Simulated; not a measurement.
# AlGaP2: P jump into a vacancy

All numbers below come from an electronic-structure code, DFT PBE, scalar-relativistic, plane waves, PAW. Cutoff 420 eV, Γ-centred 4×4×4 k-points, Gaussian smearing of 0.05 eV. No spin polarisation.

The perfect supercell:

```
CELL_PARAMETERS angstrom
3.89608 3.89608 5.50200
3.89608 -3.89608 -5.50200
-3.89608 3.89608 -5.50200
ATOMIC_POSITIONS crystal
Al 0.50000 0.50000 0.50000
Al 0.50000 0.00000 0.00000
Al 0.00000 0.00000 0.50000
Al 0.00000 0.50000 0.00000
Ga 0.00000 0.50000 0.50000
Ga 0.00000 0.00000 0.00000
Ga 0.50000 0.00000 0.50000
Ga 0.50000 0.50000 0.00000
P 0.75000 0.87442 0.62442
P 0.75000 0.37442 0.12442
P 0.25000 0.37442 0.62442
P 0.25000 0.87442 0.12442
P 0.25000 0.37558 0.12558
P 0.25000 0.87558 0.62558
P 0.75000 0.87558 0.12558
P 0.75000 0.37558 0.62558
```

Atom 9 (P) is removed, leaving a vacancy without charge, and atom 13 jumps 3.88 Å into it. The vacancy and the half-way point are each relaxed at fixed cell, keeping their symmetry. The supercell is small, and one in 8 of its P atoms is missing. It repeats after two jumps, so the jumping atom has a vacancy on both sides, which can shift the barrier from that beside a lone vacancy. The vacancy cell reads metallic on the mesh, and any unpaired electron is treated without spin.

(1) How high does the half-way point lie?

## Answers

(1) 1.69 eV above the relaxed vacancy, with the jumping atom 0.40 Å off the straight line. This is the barrier if that point is a first-order saddle, which wasn't checked.

Cost: 2 runs of about 20 core-minutes in all, on Arm Neoverse V1 (shared hosts).